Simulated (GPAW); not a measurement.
# ZrB2 (P6/mmm) in GPAW: relaxation of cell and atoms with PBEsol

Aim: the relaxation of cell and atoms of ZrB2 with PBEsol.

Everything below comes from runs of GPAW 26.7.0. Logs are shortened: lines on timing, memory, paths and dates and some standing lists are left out, and cuts for length are marked. The log counts tension as positive stress, the text compression.

**1. The crystal as given**

The structure is hexagonal, space group P6/mmm (No. 191). The conventional cell has a = 3.170 Å, b = 3.170 Å, c = 3.533 Å, α = 90.00°, β = 90.00°, γ = 120.00°. Around Zr (site symmetry 6/mmm) lie 12 B at 2.54 Å. B (site symmetry -6m2) is surrounded by 3 B at 1.83 Å.

**2. Relaxation of cell and atoms, PBEsol, target pressure 30 GPa, at which the enthalpy is minimised**

The input, run.py:

```python
from ase import Atoms
from ase.filters import FrechetCellFilter
from ase.io import write
from ase.optimize import BFGS
from ase.units import GPa
from gpaw import GPAW, PW, setup_paths

setup_paths.insert(0, '.')

atoms = Atoms(['Zr', 'B', 'B'],
              cell=[[3.17, 0.0, 0.0],
                    [-1.585, 2.74530053, 0.0],
                    [0.0, 0.0, 3.533]],
              scaled_positions=[[0.0, 0.0, 0.0],
                                [0.6666666667, 0.3333333333, 0.5],
                                [0.3333333333, 0.6666666667, 0.5]],
              pbc=True)

calc = GPAW(mode=PW(800),
            xc='PBEsol',
            kpts={'size': (7, 7, 6), 'gamma': True},
            occupations={'name': 'fermi-dirac', 'width': 0.05},
            nbands=20,
            convergence={'density': 1e-05, 'forces': 0.0001},
            maxiter=150,
            txt='gpaw.txt')
atoms.calc = calc
opt = BFGS(FrechetCellFilter(atoms, scalar_pressure=30 * GPa), trajectory='relax.traj', logfile='-')
done = opt.run(fmax=0.02, steps=60)
calc.write('gs.gpw')
write('result.traj', atoms)
print('Converged:', done)
print('Cell:', atoms.cell.cellpar().round(4))
print('Volume:', round(atoms.get_volume(), 4))
print(atoms.get_scaled_positions().round(5))
```

Potentials or basis: PAW data sets generated in the run's folder for this functional, pw.

Launch:

```
$ gpaw-setup -f PBEsol B Zr
$ OMP_NUM_THREADS=1 python run.py
```

gpaw.txt:

```text
__  _  _
 | _ |_)|_||  |
 |__||  | ||/\| - 26.7.0

Input parameters:
  mode=PW(ecut=800.0),
  convergence={'density': 1e-05, 'forces': 0.0001},
  kpts=MonkhorstPack(size=(7, 7, 6), gamma=True),
  maxiter=150,
  nbands=20,
  occupations=Occupations(name='fermi-dirac', width=0.05),
  xc=XC(name='PBEsol')

Diagonalizing LCAO Hamiltonian
Converting LCAO to pw mode

         B  B

       Zr

Atoms  # Å, Bohr magnetons
|   | symbol |         x |        y |        z |    initial magnetic moments |
|---|--------|-----------|----------|----------|-----------------------------|
| 0 |     Zr |  0.000000 | 0.000000 | 0.000000 | ( 0.0000,  0.0000,  0.0000) |
| 1 |      B |  1.585000 | 0.915100 | 1.766500 | ( 0.0000,  0.0000,  0.0000) |
| 2 |      B | -0.000000 | 1.830200 | 1.766500 | ( 0.0000,  0.0000,  0.0000) |

Unit cell  # Å
| periodic |         x |        y |        z |  lengths |     angles |
|----------|-----------|----------|----------|----------|------------|
|      yes |  3.170000 | 0.000000 | 0.000000 | 3.170000 |  90.000000 |
|      yes | -1.585000 | 2.745301 | 0.000000 | 3.170000 |  90.000000 |
|      yes |  0.000000 | 0.000000 | 3.533000 | 3.533000 | 120.000000 |
[... 213 lines left out ...]
|         15 |        17.005 |     0.000 |
|         16 |        19.691 |     0.000 |
|        ... |               |           |
|         19 |        31.346 |     0.000 |

No gap
No difference between direct/indirect transitions

Stress tensor  # eV/Ang^3
|         x |         y |        z |
|-----------|-----------|----------|
|  0.027807 | -0.000000 | 0.000000 |
| -0.000000 |  0.027807 | 0.000000 |
|  0.000000 |  0.000000 | 0.034850 |

Forces  # eV/Ang
|        x |        y |       z |
|----------|----------|---------|
|  0.00000 |  0.00000 | 0.00000 |  # Zr   0
| -0.00000 |  0.00000 | 0.00000 |  # B    1
|  0.00000 | -0.00000 | 0.00000 |  # B    2

Interpolating wave functions to new cell

         B  B

       Zr

Atoms  # Å, Bohr magnetons
|   | symbol |         x |        y |        z |    initial magnetic moments |
|---|--------|-----------|----------|----------|-----------------------------|
| 0 |     Zr | -0.000000 | 0.000000 | 0.000000 | ( 0.0000,  0.0000,  0.0000) |
| 1 |      B |  1.568452 | 0.905546 | 1.747456 | ( 0.0000,  0.0000,  0.0000) |
| 2 |      B | -0.000000 | 1.811092 | 1.747456 | ( 0.0000,  0.0000,  0.0000) |

Unit cell  # Å
| periodic |         x |        y |        z |  lengths |     angles |
|----------|-----------|----------|----------|----------|------------|
|      yes |  3.136904 | 0.000000 | 0.000000 | 3.136904 |  90.000000 |
|      yes | -1.568452 | 2.716638 | 0.000000 | 3.136904 |  90.000000 |
|      yes |  0.000000 | 0.000000 | 3.494912 | 3.494912 | 120.000000 |
[... 236 lines left out ...]
         B  B

       Zr

Atoms  # Å, Bohr magnetons
|   | symbol |         x |         y |         z |    initial magnetic moments |
|---|--------|-----------|-----------|-----------|-----------------------------|
| 0 |     Zr |  0.000000 | -0.000000 | -0.000000 | ( 0.0000,  0.0000,  0.0000) |
| 1 |      B |  1.520321 |  0.877758 |  1.690293 | ( 0.0000,  0.0000,  0.0000) |
| 2 |      B | -0.000000 |  1.755516 |  1.690293 | ( 0.0000,  0.0000,  0.0000) |

Unit cell  # Å
| periodic |         x |        y |        z |  lengths |     angles |
|----------|-----------|----------|----------|----------|------------|
|      yes |  3.040642 | 0.000000 | 0.000000 | 3.040642 |  90.000000 |
|      yes | -1.520321 | 2.633273 | 0.000000 | 3.040642 |  90.000000 |
|      yes |  0.000000 | 0.000000 | 3.380586 | 3.380586 | 120.000000 |
[... 237 lines left out ...]
         B  B

       Zr

Atoms  # Å, Bohr magnetons
|   | symbol |         x |         y |        z |    initial magnetic moments |
|---|--------|-----------|-----------|----------|-----------------------------|
| 0 |     Zr |  0.000000 | -0.000000 | 0.000000 | ( 0.0000,  0.0000,  0.0000) |
| 1 |      B |  1.525223 |  0.880588 | 1.694759 | ( 0.0000,  0.0000,  0.0000) |
| 2 |      B | -0.000000 |  1.761175 | 1.694759 | ( 0.0000,  0.0000,  0.0000) |

Unit cell  # Å
| periodic |         x |        y |         z |  lengths |     angles |
|----------|-----------|----------|-----------|----------|------------|
|      yes |  3.050445 | 0.000000 | -0.000000 | 3.050445 |  90.000000 |
|      yes | -1.525223 | 2.641763 |  0.000000 | 3.050445 |  90.000000 |
|      yes |  0.000000 | 0.000000 |  3.389518 | 3.389518 | 120.000000 |

Number of symmetries: 24
Symmetry operations  # r_c * U_cc + t_c -> r_c
|    | kind |            matrix            |
|----|------|------------------------------|
|  0 |  σ   |  1, 1, 0,  0,-1, 0,  0, 0, 1 |
|  1 |  C2  |  1, 1, 0,  0,-1, 0,  0, 0,-1 |
|  2 |  C6  |  1, 1, 0, -1, 0, 0,  0, 0, 1 |
|  3 |  S6  |  1, 1, 0, -1, 0, 0,  0, 0,-1 |
|  4 |  E   |  1, 0, 0,  0, 1, 0,  0, 0, 1 |
|  5 |  σ   |  1, 0, 0,  0, 1, 0,  0, 0,-1 |
|  6 |  σ   |  1, 0, 0, -1,-1, 0,  0, 0, 1 |
|  7 |  C2  |  1, 0, 0, -1,-1, 0,  0, 0,-1 |
|  8 |  σ   |  0, 1, 0,  1, 0, 0,  0, 0, 1 |
|  9 |  C2  |  0, 1, 0,  1, 0, 0,  0, 0,-1 |
| 10 |  C3  |  0, 1, 0, -1,-1, 0,  0, 0, 1 |
| 11 |  S3  |  0, 1, 0, -1,-1, 0,  0, 0,-1 |
| 12 |  C6  |  0,-1, 0,  1, 1, 0,  0, 0, 1 |
| 13 |  S6  |  0,-1, 0,  1, 1, 0,  0, 0,-1 |
[... 217 lines left out ...]
         B  B

       Zr

Atoms  # Å, Bohr magnetons
|   | symbol |         x |         y |        z |    initial magnetic moments |
|---|--------|-----------|-----------|----------|-----------------------------|
| 0 |     Zr |  0.000000 | -0.000000 | 0.000000 | ( 0.0000,  0.0000,  0.0000) |
| 1 |      B |  1.525483 |  0.880738 | 1.693807 | ( 0.0000,  0.0000,  0.0000) |
| 2 |      B | -0.000000 |  1.761476 | 1.693807 | ( 0.0000,  0.0000,  0.0000) |

Unit cell  # Å
| periodic |         x |        y |         z |  lengths |     angles |
|----------|-----------|----------|-----------|----------|------------|
|      yes |  3.050965 | 0.000000 | -0.000000 | 3.050965 |  90.000000 |
|      yes | -1.525483 | 2.642214 | -0.000000 | 3.050965 |  90.000000 |
|      yes |  0.000000 | 0.000000 |  3.387613 | 3.387613 | 120.000000 |

Number of symmetries: 24
Symmetry operations  # r_c * U_cc + t_c -> r_c
|    | kind |            matrix            |
|----|------|------------------------------|
|  0 |  σ   |  1, 1, 0,  0,-1, 0,  0, 0, 1 |
|  1 |  C2  |  1, 1, 0,  0,-1, 0,  0, 0,-1 |
|  2 |  C6  |  1, 1, 0, -1, 0, 0,  0, 0, 1 |
|  3 |  S6  |  1, 1, 0, -1, 0, 0,  0, 0,-1 |
|  4 |  E   |  1, 0, 0,  0, 1, 0,  0, 0, 1 |
|  5 |  σ   |  1, 0, 0,  0, 1, 0,  0, 0,-1 |
|  6 |  σ   |  1, 0, 0, -1,-1, 0,  0, 0, 1 |
|  7 |  C2  |  1, 0, 0, -1,-1, 0,  0, 0,-1 |
|  8 |  σ   |  0, 1, 0,  1, 0, 0,  0, 0, 1 |
|  9 |  C2  |  0, 1, 0,  1, 0, 0,  0, 0,-1 |
| 10 |  C3  |  0, 1, 0, -1,-1, 0,  0, 0, 1 |
| 11 |  S3  |  0, 1, 0, -1,-1, 0,  0, 0,-1 |
| 12 |  C6  |  0,-1, 0,  1, 1, 0,  0, 0, 1 |
| 13 |  S6  |  0,-1, 0,  1, 1, 0,  0, 0,-1 |
[... 199 lines left out ...]
Stress tensor  # eV/Ang^3
|         x |         y |         z |
|-----------|-----------|-----------|
| -0.191432 | -0.000000 |  0.000000 |
| -0.000000 | -0.191432 |  0.000000 |
|  0.000000 |  0.000000 | -0.177013 |

Forces  # eV/Ang
|        x |       y |       z |
|----------|---------|---------|
|  0.00000 | 0.00000 | 0.00000 |  # Zr   0
|  0.00000 | 0.00000 | 0.00000 |  # B    1
| -0.00000 | 0.00000 | 0.00000 |  # B    2

Interpolating wave functions to new cell

         B  B

       Zr

Atoms  # Å, Bohr magnetons
|   | symbol |         x |         y |         z |    initial magnetic moments |
|---|--------|-----------|-----------|-----------|-----------------------------|
| 0 |     Zr |  0.000000 | -0.000000 | -0.000000 | ( 0.0000,  0.0000,  0.0000) |
| 1 |      B |  1.528121 |  0.882261 |  1.687101 | ( 0.0000,  0.0000,  0.0000) |
| 2 |      B | -0.000000 |  1.764522 |  1.687101 | ( 0.0000,  0.0000,  0.0000) |

Unit cell  # Å
| periodic |         x |         y |         z |  lengths |     angles |
|----------|-----------|-----------|-----------|----------|------------|
|      yes |  3.056243 |  0.000000 | -0.000000 | 3.056243 |  90.000000 |
|      yes | -1.528121 |  2.646784 | -0.000000 | 3.056243 |  90.000000 |
|      yes | -0.000000 | -0.000000 |  3.374202 | 3.374202 | 120.000000 |

Number of symmetries: 24
Symmetry operations  # r_c * U_cc + t_c -> r_c
|    | kind |            matrix            |
|----|------|------------------------------|
|  0 |  σ   |  1, 1, 0,  0,-1, 0,  0, 0, 1 |
|  1 |  C2  |  1, 1, 0,  0,-1, 0,  0, 0,-1 |
|  2 |  C6  |  1, 1, 0, -1, 0, 0,  0, 0, 1 |
|  3 |  S6  |  1, 1, 0, -1, 0, 0,  0, 0,-1 |
|  4 |  E   |  1, 0, 0,  0, 1, 0,  0, 0, 1 |
|  5 |  σ   |  1, 0, 0,  0, 1, 0,  0, 0,-1 |
|  6 |  σ   |  1, 0, 0, -1,-1, 0,  0, 0, 1 |
|  7 |  C2  |  1, 0, 0, -1,-1, 0,  0, 0,-1 |
|  8 |  σ   |  0, 1, 0,  1, 0, 0,  0, 0, 1 |
|  9 |  C2  |  0, 1, 0,  1, 0, 0,  0, 0,-1 |
| 10 |  C3  |  0, 1, 0, -1,-1, 0,  0, 0, 1 |
| 11 |  S3  |  0, 1, 0, -1,-1, 0,  0, 0,-1 |
| 12 |  C6  |  0,-1, 0,  1, 1, 0,  0, 0, 1 |
| 13 |  S6  |  0,-1, 0,  1, 1, 0,  0, 0,-1 |
[... 200 lines left out ...]
Stress tensor  # eV/Ang^3
|         x |         y |         z |
|-----------|-----------|-----------|
| -0.187468 | -0.000000 |  0.000000 |
| -0.000000 | -0.187468 |  0.000000 |
|  0.000000 |  0.000000 | -0.187353 |

Forces  # eV/Ang
|       x |        y |       z |
|---------|----------|---------|
| 0.00000 |  0.00000 | 0.00000 |  # Zr   0
| 0.00000 |  0.00000 | 0.00000 |  # B    1
| 0.00000 | -0.00000 | 0.00000 |  # B    2

# Writing to gs.gpw (mode='')
```

Wall time 84 s (1 thread of Arm Neoverse V1, shared host); peak memory 0.23 GiB.

What came out:

* Free energy: -25.1757 eV
* Relaxed volume: 9.10 Å³/atom
* Relaxed cell: a = 3.056 Å, b = 3.056 Å, c = 3.374 Å, α = 90.00°, β = 90.00°, γ = 120.00°
* Space group after relaxing (to 0.05 Å): P6/mmm (No. 191)
* Energy change on relaxing (the enthalpy is what falls): +79.9 meV/atom
* Ionic steps: 6
* Pressure after relaxing: 30.0 GPa
* Band gap on the k mesh: none (metal or under the smearing width)

The path:
```csv
step,energy change (eV),largest force (eV/Å),pressure (GPa),volume (Å³)
1,0.0000,0.0000,-4.83,30.75
2,-0.0049,0.0000,3.03,29.78
3,0.2860,0.0000,33.17,27.07
4,0.2370,0.0000,29.83,27.31
5,0.2379,0.0000,29.90,27.31
6,0.2398,0.0000,30.03,27.29
```

Final structure:
```
CELL_PARAMETERS angstrom
3.05624 0.00000 0.00000
-1.52812 2.64678 0.00000
0.00000 0.00000 3.37420
ATOMIC_POSITIONS crystal
Zr 0.00000 0.00000 0.00000
B 0.66667 0.33333 0.50000
B 0.33333 0.66667 0.50000
```

Caveat: the real-space grid changes only in steps as the cell moves.
